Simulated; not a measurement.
Runs of the program on Pt. It takes space group Fm-3m (No. 225, cubic). Conventional cell: a = 3.922 Å, b = 3.922 Å, c = 3.922 Å, α = 90.00°, β = 90.00°, γ = 90.00°. Around Pt (site symmetry m-3m) lie 12 Pt at 2.77 Å.

```tsv
task	level	potentials or basis	spin	U	cell	k mesh	cutoff (eV)	smearing	gap on the mesh (eV)	pressure (GPa)	relaxed volume (Å³/atom)
relaxation of cell and atoms	RPBE+D4	all-electron LAPW, scalar-relativistic	off	-	relaxed	12 × 12 × 12	-	fermi-dirac 0.05 eV	-	0.0	15.08
band structure	r2SCAN	all-electron LAPW, scalar-relativistic	off	-	as given	12 × 12 × 12	270	fermi-dirac 0.05 eV	-	4.2	-
relaxation of the atoms	LDA+U	all-electron LAPW, scalar-relativistic	off	Pt d U = 5.0 eV	atoms relaxed from: cell strained at random at fixed volume	12 × 12 × 12	-	methfessel-paxton 0.1 eV	none	-4.7	-
relaxation of cell and atoms	BLYP+D3(BJ)	all-electron LAPW, scalar-relativistic	off	-	relaxed	12 × 12 × 12	-	fermi-dirac 0.05 eV	-	0.0	15.37
single point	RPBE	all-electron LAPW, scalar-relativistic	off	-	as given	12 × 12 × 12	271	gaussian 0.02 eV	none	14.4	-
band structure	BLYP	all-electron LAPW, scalar-relativistic	off	-	as given	12 × 12 × 12	270	fermi-dirac 0.05 eV	-	25.6	-
relaxation of cell and atoms	RPBE+D3(BJ)	all-electron LAPW, scalar-relativistic	off	-	relaxed	12 × 12 × 12	-	fermi-dirac 0.05 eV	-	0.0	(a)
band structure	LDA	all-electron LAPW, relativistic spinors	SOC, no magnetisation	-	as given	9 × 9 × 9	270	fermi-dirac 0.05 eV	-	(b)	-
```

Alike in all rows: basis error allowed 0.001 eV/atom.

Q: Fill in the values left out.

A: (a) 13.53; (b) -6.2.

Caveats: spin-orbit coupling is left out, which moves the levels of the heavy elements (some runs); the relaxation stopped at its first step, so nothing moved (some runs); U is the effective U less J, on atomic orbitals that reach past the spheres (some runs); U without spin polarisation on a metal has little footing (some runs); the U is typed as a test and isn't derived for this compound (some runs); so large a pressure means that the cell lies far from this level's equilibrium, or that cutoff or potentials fall short (some runs); the volume moved by -10 % from the deposited cell, more than functionals usually miss (some runs).

A k mesh can miss the band edges, and rows without SOC leave out spin-orbit coupling on Pt.

A gap of «none» marks a metal or a gap under the smearing width.

Runs at the PBE level aren't shown here.

Cost: 8 timed runs behind this needed 11 s to 3.7 min of wall time each (median 23 s), on one thread of Arm Neoverse V1 or Intel Xeon at 2.7 GHz. Among them: RPBE single point, 11 s; BLYP band structure, 13 s; r2SCAN band structure, 15 s; BLYP+D3(BJ) cell relaxation, 30 s; LDA band structure with spin-orbit coupling, 66 s; LDA+U relaxation, 3.7 min. Launch command: `dft run input.yaml --threads 1 --pin off --max-ram 3072MiB --backend cpu --events-out ev --progress --plain --runs-dir out`. Each time covers all that its run computed. The hosts were shared, and the program was a development build.
